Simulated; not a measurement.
TaP:

```
Ta P
1.0
    -1.66250    1.66250    5.70070
     1.66250   -1.66250    5.70070
     1.66250    1.66250   -5.70070
Ta P
2 2
Direct
  0.74958 0.74958 0.00000
  0.49958 0.99958 0.50000
  0.16642 0.16642 0.00000
  0.91642 0.41642 0.50000
```

The cell is a database's computed one.

* Program: an electronic-structure code
* Task: relaxation of cell and atoms
* Functional: PBE
* Dispersion: D3(BJ)
* Potentials or basis: built-in PAW
* Cutoff: 420 eV (not typed: the program's choice for these potentials)
* k mesh: 11 × 11 × 11
* Occupations: fermi-dirac, width 0.05 eV
* Spin: no spin polarisation

At the start: volume 15.76 Å³/atom.

Task: How do energy, volume and symmetry change on relaxing?

Result: It ends after 5 steps and the volume is 15.41 Å³/atom (-2.2 %); space group I4_1md (No. 109, to 0.05 Å).

The path:
| step | energy change (eV) | largest force (eV/Å) | volume (Å³) |
| --- | --- | --- | --- |
| 1 | 0.0000 | 0.0131 | 63.02 |
| 2 | -0.0079 | 0.0281 | 60.60 |
| 3 | -0.0214 | 0.0030 | 61.66 |
| 4 | -0.0215 | 0.0021 | 61.63 |
| 5 | -0.0211 | 0.0021 | 61.63 |

Final structure:
```
CELL_PARAMETERS angstrom
-1.65446 1.65446 5.62879
1.65446 -1.65446 5.62879
1.65446 1.65446 -5.62879
ATOMIC_POSITIONS crystal
Ta 0.74931 0.74931 0.00000
Ta 0.49931 0.99931 0.50000
P 0.16669 0.16669 0.00000
P 0.91669 0.41669 0.50000
```

Caveat: the plane-wave basis is chosen anew once the cell has moved, so the energies of steps on either side of that aren't comparable; pairwise dispersion overbinds metals, which lowers pressure and volume.

Timing: the PBE+D3(BJ) cell relaxation behind this (4 atoms in its input) took 31 s (wall time) on 2 threads of Intel Xeon Platinum 8375C (Ice Lake), with a peak memory of 0.58 GiB. The command was `dft run input.yaml --threads 2 --pin off --max-ram 5632MiB --backend cpu --events-out ev --progress --plain --runs-dir out`. The host was shared with other jobs. The program was a development build.
